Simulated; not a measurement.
# LaFeAsO (P4/nmm): equation of state

One table from this session's results is given with a row withheld; the runs are named, their logs left out.

Computed with an electronic-structure code (DFT PBE, scalar-relativistic, plane waves, PAW, unless a step's input says otherwise).

Spin polarisation is switched off on purpose; where the compound carries moments, volume, stiffness and gap are then not the real material's.

## The structure to begin with

It takes space group P4/nmm (No. 129, tetragonal). The conventional cell has a = 4.017 Å, b = 4.017 Å, c = 8.640 Å, α = 90.00°, β = 90.00°, γ = 90.00°. La (site symmetry 4mm) is surrounded by 4 O at 2.37 Å. Fe (site symmetry -4m2) has 4 As at 2.34 Å as nearest neighbours. Around As (site symmetry 4mm) lie 4 Fe at 2.34 Å. O (site symmetry -4m2) has 4 La at 2.37 Å as nearest neighbours.

Structure file:

```
CELL_PARAMETERS angstrom
4.01695 0.00000 0.00000
0.00000 4.01695 0.00000
0.00000 0.00000 8.64012
ATOMIC_POSITIONS crystal
La 0.50000 0.00000 0.14504
La 0.00000 0.50000 0.85496
Fe 0.00000 0.00000 0.50000
Fe 0.50000 0.50000 0.50000
As 0.50000 0.00000 0.63832
As 0.00000 0.50000 0.36168
O 0.00000 0.00000 0.00000
O 0.50000 0.50000 0.00000
```

This cell comes from an earlier session at PBE: 17.427 Å³/atom at 0.00 GPa, on a 8×8×4 mesh.

Volume factors to run: 0.980, 1.020, 0.960, 1.040.

The first run:

The input, input.yaml:

```yaml
crystal:
  lattice:
    - [3.9899877223, 0.0, 0.0]
    - [0.0, 3.9899877223, 0.0]
    - [0.0, 0.0, 8.5821268771]
  atoms:
    - { symbol: La, position: [0.5, 0.0, 0.1450394954] }
    - { symbol: La, position: [0.0, 0.5, 0.8549605046] }
    - { symbol: Fe, position: [0.0, 0.0, 0.5] }
    - { symbol: Fe, position: [0.5, 0.5, 0.5] }
    - { symbol: As, position: [0.5, 0.0, 0.6383171083] }
    - { symbol: As, position: [0.0, 0.5, 0.3616828917] }
    - { symbol: O, position: [0.0, 0.0, 0.0] }
    - { symbol: O, position: [0.5, 0.5, 0.0] }
basis:
  ecutwfc: 420
  ecutrho_ratio: 4
kpoints:
  mp_grid: { grid: [8, 8, 4] }
hamiltonian:
  xc: pbe
scf:
  occupations: { method: gaussian, width: 0.05 }
output:
  forces: true
  stress: true
  eigenvalues: true
relax:
  f_tol: 0.01
  max_steps: 40
  cell: { stress_tol: 0.1, fix: [volume] }
```

Run with:

```console
$ dft run input.yaml --threads 2 --pin off --max-ram 5120MiB --backend cpu --events-out ev --progress --plain --runs-dir out
```

Steps of the session up to this table: At 0.980 of the relaxed volume; Scaling the volume by 1.020; At 0.960 of the relaxed volume; Scaling the volume by 1.040.

One of the session's tables, all rows but one given; the rest of the session is left out.

It belongs to the step «Energy and pressure against volume». 

| volume (Å³/atom) | energy (meV/atom) | pressure (GPa) |
| --- | --- | --- |
| 16.730 | 8.51 | 4.07 |
| 17.078 | ? | ? |
| 17.427 | 0.00 | 0.00 |
| 17.776 | 1.91 | -1.72 |
| 18.124 | 7.34 | -3.25 |

**Question.** Estimate the row for volume (Å³/atom) = 17.078.

Worked estimate for «energy (meV/atom)». A straight line through the neighbours (16.730, 8.51) and (17.427, 0.00) gives 8.51 + (0.00 − 8.51) × (17.078 − 16.730) / (17.427 − 16.730) = 4.26; a parabola fitted to 3 rows on both sides gives 2.21.

As computed: energy (meV/atom): 2.05; pressure (GPa): 1.93. In «energy (meV/atom)» the line misses by +2.21 and the parabola by +0.16.

Run times: 5 of the runs behind this (inputs of 8 atoms) took 56 to 80 s of wall time each (median 71 s), on 2 threads of AMD EPYC 7R43 (Zen 3). The hosts were shared, and the program was a development build.
